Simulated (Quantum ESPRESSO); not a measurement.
# CeO2 (Fm-3m) in Quantum ESPRESSO: notebook, part 2 of 2

Quantum ESPRESSO 7.5.

### Step 5. Single point, LDA, collinear spin, ferromagnetic start, 12.91 Å³/atom

Contents of pw.in:

```
&CONTROL
  calculation = 'scf'
  prefix = 'pwscf'
  outdir = './tmp'
  pseudo_dir = './pseudo'
  tprnfor = .true.
  tstress = .true.
  disk_io = 'nowf'
/
&SYSTEM
  ibrav = 0
  nat = 3
  ntyp = 2
  ecutwfc = 55
  ecutrho = 440
  nbnd = 22
  input_dft = 'pz'
  occupations = 'smearing'
  smearing = 'fd'
  degauss = 0.00367493
  nspin = 2
  starting_magnetization(1) = 0.0833
  starting_magnetization(2) = 0
/
&ELECTRONS
  conv_thr = 6d-10
  electron_maxstep = 120
  mixing_beta = 0.3
/
ATOMIC_SPECIES
Ce   140.1160 Ce.paw.z_12.atompaw.wentzcovitch.v1.2.upf
O     15.9990 O.pbe-n-kjpaw_psl.0.1.UPF
CELL_PARAMETERS angstrom
   0.0000000000    2.6855041512    2.6855041512
   2.6855041512    0.0000000000    2.6855041512
   2.6855041512    2.6855041512    0.0000000000
ATOMIC_POSITIONS crystal
Ce     0.0000000000    0.0000000000    0.0000000000
O      0.7500000000    0.7500000000    0.7500000000
O      0.2500000000    0.2500000000    0.2500000000
K_POINTS automatic
9 9 9 0 0 0
```

Launch:

```
$ OMP_NUM_THREADS=1 pw.x -in pw.in > pw.out
```

Run time: 1.8 min. Hardware: 1 thread of Intel Xeon Platinum 8488C (Sapphire Rapids), shared host; peak memory 0.48 GiB.

It converged, with:

```
Free energy                                           : -7497.3669 eV
Pressure                                              : -0.4 GPa
Band gap on the k mesh                                : 2.06 eV, indirect (least direct gap 2.12 eV)
Net moment                                            : 0.00 μB per cell
Absolute moment                                       : 0.00 μB per cell
Valence electrons inside the program's atomic spheres : Ce 7.05; O 6.17
```

Caveat: the potentials were made for another functional, which shifts forces and pressure; the magnetic or orbital state may not be the lowest; spin-orbit coupling is left out, which moves the levels of the heavy elements; an odd mesh through Γ misses points on the zone boundary, where band edges often lie; without U or exact exchange the f levels are misplaced, which can shift volumes.

### Step 6. Single point, LDA, collinear spin, ferromagnetic start, 13.18 Å³/atom

pw.in: that of step 5 with these lines changed.

```diff
@@ -33,5 +33,5 @@
 CELL_PARAMETERS angstrom
-   0.0000000000    2.6855041512    2.6855041512
-   2.6855041512    0.0000000000    2.6855041512
-   2.6855041512    2.6855041512    0.0000000000
+   0.0000000000    2.7036500000    2.7036500000
+   2.7036500000    0.0000000000    2.7036500000
+   2.7036500000    2.7036500000    0.0000000000
 ATOMIC_POSITIONS crystal
```

Potentials or basis: SSSP 1.3 efficiency PBE.

Launch:

```
$ OMP_NUM_THREADS=1 pw.x -in pw.in > pw.out
```

Wall time 1.8 min (1 thread of Intel Xeon Platinum 8488C (Sapphire Rapids), shared host); peak memory 0.49 GiB.

Results (log left out):

```
Free energy                                           : -7497.3557 eV
Pressure                                              : -4.3 GPa
Band gap on the k mesh                                : 2.00 eV, indirect (least direct gap 2.06 eV)
Net moment                                            : 0.00 μB per cell
Absolute moment                                       : 0.00 μB per cell
Valence electrons inside the program's atomic spheres : Ce 7.10; O 6.18
```

Caveat: the potentials were made for another functional, which shifts forces and pressure; the magnetic or orbital state may not be the lowest; spin-orbit coupling is left out, which moves the levels of the heavy elements; an odd mesh through Γ misses points on the zone boundary, where band edges often lie; without U or exact exchange the f levels are misplaced, which can shift volumes.

### Step 7. Single point, LDA, collinear spin, ferromagnetic start, 13.44 Å³/atom

pw.in: that of step 6 with these lines changed.

```diff
@@ -33,5 +33,5 @@
 CELL_PARAMETERS angstrom
-   0.0000000000    2.7036500000    2.7036500000
-   2.7036500000    0.0000000000    2.7036500000
-   2.7036500000    2.7036500000    0.0000000000
+   0.0000000000    2.7215554887    2.7215554887
+   2.7215554887    0.0000000000    2.7215554887
+   2.7215554887    2.7215554887    0.0000000000
 ATOMIC_POSITIONS crystal
```

Launch:

```
$ OMP_NUM_THREADS=1 pw.x -in pw.in > pw.out
```

Run time: 1.9 min. Hardware: 1 thread of Intel Xeon Platinum 8488C (Sapphire Rapids), shared host; peak memory 0.5 GiB.

The run converged. Its results:

```yaml
Free_energy: -7497.3262 eV
Pressure: -7.9 GPa
Band_gap_on_the_k_mesh: 1.94 eV, indirect (least direct gap 2.00 eV)
Net_moment: 0.00 μB per cell
Absolute_moment: 0.00 μB per cell
Valence_electrons_inside_the_program's_atomic_spheres: Ce 7.15; O 6.19
```

Caveat: the potentials were made for another functional, which shifts forces and pressure; the magnetic or orbital state may not be the lowest; spin-orbit coupling is left out, which moves the levels of the heavy elements; an odd mesh through Γ misses points on the zone boundary, where band edges often lie; without U or exact exchange the f levels are misplaced, which can shift volumes.

### Step 8. Single point, LDA, collinear spin, ferromagnetic start, 13.70 Å³/atom

pw.in: that of step 7 with these lines changed.

```diff
@@ -33,5 +33,5 @@
 CELL_PARAMETERS angstrom
-   0.0000000000    2.7215554887    2.7215554887
-   2.7215554887    0.0000000000    2.7215554887
-   2.7215554887    2.7215554887    0.0000000000
+   0.0000000000    2.7392284221    2.7392284221
+   2.7392284221    0.0000000000    2.7392284221
+   2.7392284221    2.7392284221    0.0000000000
 ATOMIC_POSITIONS crystal
```

Launch:

```
$ OMP_NUM_THREADS=1 pw.x -in pw.in > pw.out
```

Wall time 2.8 min (1 thread of Intel Xeon Platinum 8488C (Sapphire Rapids), shared host); peak memory 0.5 GiB.

Results (log left out):

```yaml
Free_energy: -7497.2801 eV
Pressure: -11.0 GPa
Band_gap_on_the_k_mesh: 1.89 eV, indirect (least direct gap 1.95 eV)
Net_moment: 0.00 μB per cell
Absolute_moment: 0.00 μB per cell
Valence_electrons_inside_the_program's_atomic_spheres: Ce 7.21; O 6.20
```

Caveat: the potentials were made for another functional, which shifts forces and pressure; the magnetic or orbital state may not be the lowest; spin-orbit coupling is left out, which moves the levels of the heavy elements; an odd mesh through Γ misses points on the zone boundary, where band edges often lie; without U or exact exchange the f levels are misplaced, which can shift volumes.

### Step 9. Single point, LDA, collinear spin, ferromagnetic start, 13.97 Å³/atom

pw.in: that of step 8 with these lines changed.

```diff
@@ -33,5 +33,5 @@
 CELL_PARAMETERS angstrom
-   0.0000000000    2.7392284221    2.7392284221
-   2.7392284221    0.0000000000    2.7392284221
-   2.7392284221    2.7392284221    0.0000000000
+   0.0000000000    2.7566762073    2.7566762073
+   2.7566762073    0.0000000000    2.7566762073
+   2.7566762073    2.7566762073    0.0000000000
 ATOMIC_POSITIONS crystal
```

Potentials or basis: SSSP 1.3 efficiency PBE.

Launch:

```
$ OMP_NUM_THREADS=1 pw.x -in pw.in > pw.out
```

It took 1.9 min on 1 thread of Intel Xeon Platinum 8488C (Sapphire Rapids), shared host; peak memory 0.51 GiB.

It converged, with:

```
Free energy                                           : -7497.2193 eV
Pressure                                              : -13.8 GPa
Band gap on the k mesh                                : 1.83 eV, indirect (least direct gap 1.89 eV)
Net moment                                            : 0.00 μB per cell
Absolute moment                                       : 0.00 μB per cell
Valence electrons inside the program's atomic spheres : Ce 7.26; O 6.21
```

Caveat: the potentials were made for another functional, which shifts forces and pressure; the magnetic or orbital state may not be the lowest; spin-orbit coupling is left out, which moves the levels of the heavy elements; an odd mesh through Γ misses points on the zone boundary, where band edges often lie; without U or exact exchange the f levels are misplaced, which can shift volumes.

### Step 10. Equation of state, LDA, collinear spin, ferromagnetic start

No new run: the results of the series are fitted here.

Results:

```yaml
Equilibrium_volume: 12.90 Å³/atom
Bulk_modulus: 205 GPa
Pressure_derivative_of_the_bulk_modulus: 4.5
```

Energy against volume, from the lowest point:
```tsv
volume (Å³/atom)	energy (meV/atom)
12.385	13.93
12.648	3.14
12.912	0.00
13.175	3.74
13.439	13.58
13.702	28.95
13.966	49.20
```

Caveat: the potentials were made for another functional, which shifts forces and pressure; the magnetic or orbital state may not be the lowest; spin-orbit coupling is left out, which moves the levels of the heavy elements; without U or exact exchange the f levels are misplaced, which can shift volumes.

### Step 11. How close it comes

Step 10. A measured bulk modulus of CeO2 is 204 GPa (300 K; quoted in “Atomistic and experimental study on thermal conductivity of bulk and porous cerium dioxide”, 2019, pmc:6474893); the calculated 205 GPa misses it by +0.6 %. The fit is for a static lattice scaled at fixed shape and fixed fractional positions.
